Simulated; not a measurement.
# MgTe: where the heat goes in a short trajectory

Level of theory: DFT PBE, scalar-relativistic, plane waves, PAW. The runs took a 420 eV cutoff, a shifted (0.5, 0.5, 0.5 steps) 2×2×2 mesh and Fermi–Dirac smearing (0.16 eV). The mesh is coarse. No spin polarisation.

16 atoms start on the lattice sites below (V = 445.4 Å³, 1.06 times the source cell's; static pressure -1.79 GPa, largest force component 0.00 eV/Å) with velocities drawn for 1800 K; constant energy, at which the real crystal may have melted, fixed cell, 39 steps of 6 fs.

```
CELL_PARAMETERS angstrom
-6.06138 -6.06138 0.00000
0.00000 -6.06138 6.06138
-6.06138 0.00000 6.06138
ATOMIC_POSITIONS crystal
Mg 0.50000 0.00000 0.00000
Mg 0.00000 0.00000 0.00000
Mg 0.50000 0.50000 0.00000
Mg 0.00000 0.50000 0.00000
Mg 0.50000 0.00000 0.50000
Mg 0.00000 0.00000 0.50000
Mg 0.50000 0.50000 0.50000
Mg 0.00000 0.50000 0.50000
Te 0.75000 0.25000 0.25000
Te 0.25000 0.25000 0.25000
Te 0.75000 0.75000 0.25000
Te 0.25000 0.75000 0.25000
Te 0.75000 0.25000 0.75000
Te 0.25000 0.25000 0.75000
Te 0.75000 0.75000 0.75000
Te 0.25000 0.75000 0.75000
```

```csv
t (fs),T (K),kinetic energy (meV/atom),potential energy over the first frame (meV/atom),P with the kinetic part (GPa)
0.0,1800,218.1,0.0,-0.90
12.0,1670,202.4,15.9,-0.58
24.0,1360,164.8,53.9,0.22
36.0,1053,127.6,91.3,1.14
48.0,896,108.5,110.3,1.76
60.0,862,104.5,114.0,1.91
72.0,813,98.5,119.9,1.77
84.0,691,83.8,134.9,1.57
96.0,614,74.4,144.5,1.36
108.0,679,82.3,136.4,1.08
120.0,775,93.9,124.5,0.79
132.0,778,94.3,124.1,0.63
144.0,700,84.9,133.8,0.64
156.0,649,78.7,140.1,0.72
168.0,684,82.8,135.8,0.78
180.0,729,88.4,130.1,0.81
192.0,743,90.0,128.5,0.85
204.0,726,88.0,130.5,0.93
216.0,713,86.4,132.4,1.04
228.0,784,94.9,123.7,1.12
```

T counts 3N − 3 degrees of freedom. Means over every step of the second half, not only the rows shown: T = 731 K, kinetic energy 88.6 meV/atom, potential energy 130.0 meV/atom, P = 0.84 GPa.

**Question.** Does the potential energy follow equipartition for harmonic vibrations?

**Answer.** In a harmonic crystal each vibration holds as much potential as kinetic energy on average, here 88.6 meV/atom. The run has 130.0, a ratio of 1.47. All modes start in phase at zero potential energy, and slow ones that pass their first turning point in this window can alone give an excess; anharmonic motion or disorder setting in would add to it. At constant energy a start from the lattice sites hands about half of the kinetic energy to the potential, so T should settle near 900 K. The time step adds a little: a Verlet scheme lowers a mode's mean kinetic energy against its potential energy by the factor 1 − (ωΔt)²/4. So short a run gives a rough mean. Electronic entropy is part of the potential energy at this smearing.

**Question.** Split the rise of pressure into the kinetic part and the rest. Can a thermal Grüneisen parameter be estimated?

**Answer.** The program counts the kinetic part as N k_B T/V = 0.36 GPa. The pressure lies 2.63 GPa over the static one in all, so the forces add 2.27 GPa. For a harmonic mode with ω ∝ V^(−γ) and an amplitude that scales with the cell, the forces add (2γ − 2/3)U/V, which needs no equipartition; when U equals the kinetic energy K, this and the kinetic part 2K/(3V) sum to the Mie–Grüneisen γE_th/V. With U = N × 130.0 meV, γ = 1/3 + V ΔP_forces/(2U) = 1.85, for harmonic vibrations a mean over the modes weighted by their potential energy, for uniform scaling of the cell (in a layered or otherwise anisotropic crystal this differs from γ under hydrostatic pressure). Most solids fall between 1 and 3, and tetrahedral, framework and layered ones often lower; anharmonic motion and pressure swings in a cell of 16 atoms make this value uncertain by tenths or more.

Cost: 1 run of about 8.1 core-minutes (earlier runs that led there not counted), on Intel Xeon Platinum 8488C (Sapphire Rapids) (shared hosts).